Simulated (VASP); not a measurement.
# MnRh (Pm-3m) in VASP: notebook, part 2 of 2

VASP 6.6.1. Earlier steps stand in the parts before.

## Step 3: Single point, PBE, collinear spin, ferromagnetic start

INCAR reads:

```
ADDGRID  = False        
ALGO     = Normal         # electronic algorithm
EDIFF    = 1E-6           # SCF threshold, eV
ENCUT    = 450            # plane-wave cutoff, eV
GGA      = PE             # functional
ISIF     = 2              # what is computed and relaxed
ISMEAR   = 0              # smearing method
ISPIN    = 2              # spin polarisation
LASPH    = True           # aspherical terms in the spheres
LCHARG   = False          # write CHGCAR
LMAXMIX  = 4              # l up to which the mixer works
LORBIT   = 11             # projections on sites
LREAL    = False          # projectors in reciprocal space
LWAVE    = False          # write WAVECAR
MAGMOM   = 0.6 4          # initial moments
NELM     = 100            # most SCF steps
PREC     = Accurate       # precision mode
SIGMA    = 0.15           # smearing width, eV
```

KPOINTS reads:

```
k-points
0
Gamma
  16 16 16
```

POSCAR reads:

```
MnRh
1.0
    3.0440000000      0.0000000000      0.0000000000
    0.0000000000      3.0440000000      0.0000000000
    0.0000000000      0.0000000000      3.0440000000
Rh Mn
1 1
Direct
    0.5066550000      0.5293760000      0.4957500000
    0.0262590000      0.0024920000      0.0073970000
```

Potentials or basis: VASP PAW PBE potentials, release 64 (Rh, Mn).

Run with:

```bash
cat potpaw_PBE.64/Rh/POTCAR potpaw_PBE.64/Mn/POTCAR > POTCAR
mpirun -np 1 vasp_std > vasp.out
```

OUTCAR:

```text
EDIFF = 1E-6
   ENCUT = 450
   GGA = PE
   ISIF = 2
   ISMEAR = 0
   ISPIN = 2
   LASPH = True
   LORBIT = 11
   LREAL = False
   NELM = 100
   PREC = Accurate

 Found   2052 irreducible k-points:

 Following reciprocal coordinates:
            Coordinates               Weight
  0.000000  0.000000  0.000000      1.000000
  0.062500  0.000000  0.000000      2.000000
  0.000000  0.062500  0.000000      2.000000
  0.000000  0.000000  0.062500      2.000000
  0.125000  0.000000  0.000000      2.000000
  0.000000  0.125000  0.000000      2.000000
   k-points           NKPTS =   2052   k-points in BZ     NKDIM =   2052   number of bands    NBANDS=     14
   number of dos      NEDOS =    301   number of ions     NIONS =      2
   total plane-waves  NPLWV =  13824
   dimension x,y,z NGX =    24 NGY =   24 NGZ =   24
   dimension x,y,z NGXF=    48 NGYF=   48 NGZF=   48
   ions per type =               1   1
   NGX,Y,Z   is equivalent  to a cutoff of  13.11, 13.11, 13.11 a.u.
   NGXF,Y,Z  is equivalent  to a cutoff of  26.21, 26.21, 26.21 a.u.
 SYSTEM =  unknown system
   PREC   = accura    normal or accurate (medium, high low for compatibility)
   ISTART =      0    job   : 0-new  1-cont  2-samecut
   ICHARG =      2    charge: 1-file 2-atom 10-const
   ISPIN  =      2    spin polarized calculation?
   LNONCOLLINEAR =      F non collinear calculations
   LSORBIT =      F    spin-orbit coupling
   LASPH  =      T    aspherical Exc in radial PAW
   ENCUT  =  450.0 eV  33.07 Ry    5.75 a.u.   5.27  5.27  5.27*2*pi/ulx,y,z
   NELM   =    100;   NELMIN=  2; NELMDL= -5     # of ELM steps
   EDIFF  = 0.1E-05   stopping-criterion for ELM
[... 8 lines left out ...]
   TEBEG  =    0.0;   TEEND  =   0.0 temperature during run
   PSTRESS=    0.0 pullay stress
   NELECT =      16.0000    total number of electrons
   NUPDOWN=      -1.0000    fix difference up-down
   EMIN   =  10.00;   EMAX   =-10.00  energy-range for DOS
   EFERMI =   0.00;   METHOD = LEGACY
   ISMEAR =     0;   SIGMA  =   0.15  broadening in eV -4-tet -1-fermi 0-gaus
   EFERMI_NEDOS =   21; number of points for ismear=-14 and -15
   IALGO  =     38    algorithm
   IMIX   =      4    mixing-type and parameters
     AMIX     =   0.40;   BMIX     =  1.00
     AMIX_MAG =   1.60;   BMIX_MAG =  1.00
  volume/ion in A,a.u.               =      14.10        95.17
  Fermi-wavevector in a.u.,A,eV,Ry     =   1.355200  2.560957 24.988025  1.836568
  Thomas-Fermi vector in A             =   2.482308
   LORBIT       =     11    0 simple, 1 ext, 2 COOP (PROOUT), +10 PAW based schemes
[... 129 lines left out ...]
      9       7.9778      0.80453
     10       7.9860      0.78252
     11       8.2281      0.06655
     12      15.3022      0.00000
     13      17.3691      0.00000
     14      17.3843      0.00000

 [... further k-points ...]

 Fermi energy:         8.0688330569

 spin component 2

 k-point     1 :       0.0000    0.0000    0.0000
  band No.  band energies     occupation
      1       0.7097      1.00000
      2       3.9045      1.00000
      3       3.9220      1.00000
      4       6.6049      1.00000
      5       6.6719      1.00000
      6       6.6741      1.00000
      7       9.6785      0.00000
      8       9.7162      0.00000
      9      10.5927      0.00000
     10      10.5965      0.00000
     11      10.6414      0.00000
     12      17.2153      0.00000
     13      17.2394      0.00000
     14      17.2738      0.00000
[... 71 lines left out ...]
      1       1.0090      1.00000
      2       4.0292      1.00000
      3       4.0959      1.00000
      4       6.5657      1.00000
      5       6.6002      1.00000
      6       6.7199      1.00000
      7       9.5065      0.00000
      8       9.7433      0.00000
      9      10.2737      0.00000
     10      10.2856      0.00000
     11      10.5179      0.00000
     12      15.9797      0.00000
     13      17.9507      0.00000
     14      17.9675      0.00000

 [... further k-points ...]
[... 5 lines left out ...]
  --------------------------------------------------------------------------------------
  -------------------------------------------------------------------------------------
  Total       -0.3264976     -0.3573167     -0.3039541     -0.0731795     -0.0438711      0.0324026
  in kB      -18.5462713    -20.2969135    -17.2657208     -4.1568676     -2.4920421      1.8405895
  external PRESSURE =     -18.7029685 kB  Pullay stress =       0.0000000 kB

 VOLUME and BASIS-vectors are now :
 -----------------------------------------------------------------------------
  energy-cutoff  :      450.00
  volume of cell :       28.21
      direct lattice vectors                 reciprocal lattice vectors
     3.044000000  0.000000000  0.000000000     0.328515112  0.000000000  0.000000000
     0.000000000  3.044000000  0.000000000     0.000000000  0.328515112  0.000000000
     0.000000000  0.000000000  3.044000000     0.000000000  0.000000000  0.328515112

 POSITION                                       TOTAL-FORCE (eV/Angst)
 -----------------------------------------------------------------------------------
      1.54226      1.61142      1.50906         0.353924     -0.480720      0.211697
      0.07993      0.00759      0.02252        -0.353924      0.480720     -0.211697
 -----------------------------------------------------------------------------------
    total drift:                                0.000255     -0.000517      0.000141

  FREE ENERGIE OF THE ION-ELECTRON SYSTEM (eV)
  ---------------------------------------------------
  free  energy   TOTEN  =       -16.5546429486 eV

  energy  without entropy=      -16.5366618244  energy(sigma->0) =      -16.54565239

 total charge

# of ion       s       p       d       tot
------------------------------------------
    1        0.479   0.502   7.442   8.423
    2        0.351   0.336   4.921   5.608
--------------------------------------------------
tot          0.830   0.838  12.363  14.031

 magnetization (x)

# of ion       s       p       d       tot
------------------------------------------
    1       -0.023  -0.020   0.538   0.495
    2        0.022   0.012   3.440   3.475
--------------------------------------------------
tot         -0.001  -0.008   3.978   3.970
```

OSZICAR:

```text
N       E                     dE             d eps       ncg     rms          rms(c)
DAV:   1     0.759738151893E+02    0.75974E+02   -0.67726E+03116818   0.111E+03
DAV:   2    -0.153766821425E+02   -0.91350E+02   -0.80651E+02116036   0.234E+02
DAV:   3    -0.182220795762E+02   -0.28454E+01   -0.27553E+01143926   0.528E+01
DAV:   4    -0.182645287724E+02   -0.42449E-01   -0.42404E-01129524   0.519E+00
DAV:   5    -0.182663763454E+02   -0.18476E-02   -0.18475E-02173048   0.123E+00    0.152E+01
DAV:   6    -0.252922659149E+02   -0.70259E+01   -0.45488E+01137136   0.123E+02    0.414E+01
DAV:   7    -0.163493455499E+02    0.89429E+01   -0.20061E+01164040   0.107E+02    0.780E+00
DAV:   8    -0.165534382423E+02   -0.20409E+00   -0.75637E-01144698   0.148E+01    0.334E+00
DAV:   9    -0.165672815708E+02   -0.13843E-01   -0.54626E-02161408   0.381E+00    0.191E+00
DAV:  10    -0.165562971943E+02    0.10984E-01   -0.16813E-02172818   0.235E+00    0.857E-01
DAV:  11    -0.165544904924E+02    0.18067E-02   -0.31698E-03161912   0.102E+00    0.228E-01
DAV:  12    -0.165546301324E+02   -0.13964E-03   -0.51265E-04151228   0.542E-01    0.605E-02
DAV:  13    -0.165546460977E+02   -0.15965E-04   -0.70915E-05162950   0.159E-01    0.365E-02
DAV:  14    -0.165546422984E+02    0.37993E-05   -0.41041E-06114938   0.353E-02    0.220E-02
DAV:  15    -0.165546429486E+02   -0.65014E-06   -0.20531E-06 77768   0.333E-02
   1 F= -.16554643E+02 E0= -.16545652E+02  d E =-.179811E-01  mag=     4.0992
```

stdout:

```text
POSCAR found type information on POSCAR RhMn
 POSCAR found :  2 types and       2 ions
 scaLAPACK will be used
 LDA part: xc-table for (Slater+PW92), standard interpolation
 POSCAR, INCAR and KPOINTS ok, starting setup
 FFT: planning ... GRIDC
 FFT: planning ... GRID_SOFT
 FFT: planning ... GRID
 WAVECAR not read
 entering main loop
```

Hardware: 1 thread of Intel Xeon Platinum 8488C (Sapphire Rapids), shared host.

The run converged, but some of its settings lie outside the range that counts as converged, so its numbers aren't taken as properties of the crystal.

Results:

* Free energy: -16.5546 eV
* Pressure: -1.9 GPa
* Largest force: 0.633 eV/Å
* Band gap on the k mesh: none (metal or under the smearing width)
* Net moment: 4.10 μB per cell
* Site moments: Rh +0.49; Mn +3.48 μB
* Valence electrons inside the program's atomic spheres: Rh 8.42; Mn 5.61

## Step 4: Single point, PBE, collinear spin, ferromagnetic start

Changes to INCAR since step 3:

```diff
@@ -17,2 +17,2 @@
 PREC     = Accurate       # precision mode
-SIGMA    = 0.15           # smearing width, eV
+SIGMA    = 0.4            # smearing width, eV
```

KPOINTS is that of step 3.

POSCAR reads:

```
MnRh
1.0
    3.0440000000      0.0000000000      0.0000000000
    0.0000000000      3.0440000000      0.0000000000
    0.0000000000      0.0000000000      3.0440000000
Rh Mn
1 1
Direct
    0.5000000000      0.5000000000      0.5000000000
    0.0000000000      0.0000000000      0.0000000000
```

Run with:

```bash
cat potpaw_PBE.64/Rh/POTCAR potpaw_PBE.64/Mn/POTCAR > POTCAR
mpirun -np 1 vasp_std > vasp.out
```

The run converged, but some of its settings lie outside the range that counts as converged, so its numbers aren't taken as properties of the crystal.

Results:

```
Free energy                                           : -16.6448 eV
Pressure                                              : -2.0 GPa
Band gap on the k mesh                                : none (metal or under the smearing width)
Net moment                                            : 4.10 μB per cell
Site moments                                          : Rh +0.47; Mn +3.50 μB
Valence electrons inside the program's atomic spheres : Rh 8.42; Mn 5.60
```

## Step 5: Single point, PBE, collinear spin, ferromagnetic start

INCAR is that of step 4.

KPOINTS is that of step 4.

POSCAR reads:

```
MnRh
1.0
    3.0440000000      0.0000000000      0.0000000000
    0.0000000000      3.0440000000      0.0000000000
    0.0000000000      0.0000000000      3.0440000000
Rh Mn
1 1
Direct
    0.5066550000      0.5293760000      0.4957500000
    0.0262590000      0.0024920000      0.0073970000
```

Run with:

```bash
cat potpaw_PBE.64/Rh/POTCAR potpaw_PBE.64/Mn/POTCAR > POTCAR
mpirun -np 1 vasp_std > vasp.out
```

The run converged, but some of its settings lie outside the range that counts as converged, so its numbers aren't taken as properties of the crystal.

What came out:

```
Free energy                                           : -16.6107 eV
Pressure                                              : -1.3 GPa
Largest force                                         : 0.640 eV/Å
Band gap on the k mesh                                : none (metal or under the smearing width)
Net moment                                            : 4.09 μB per cell
Site moments                                          : Rh +0.47; Mn +3.49 μB
Valence electrons inside the program's atomic spheres : Rh 8.42; Mn 5.61
```
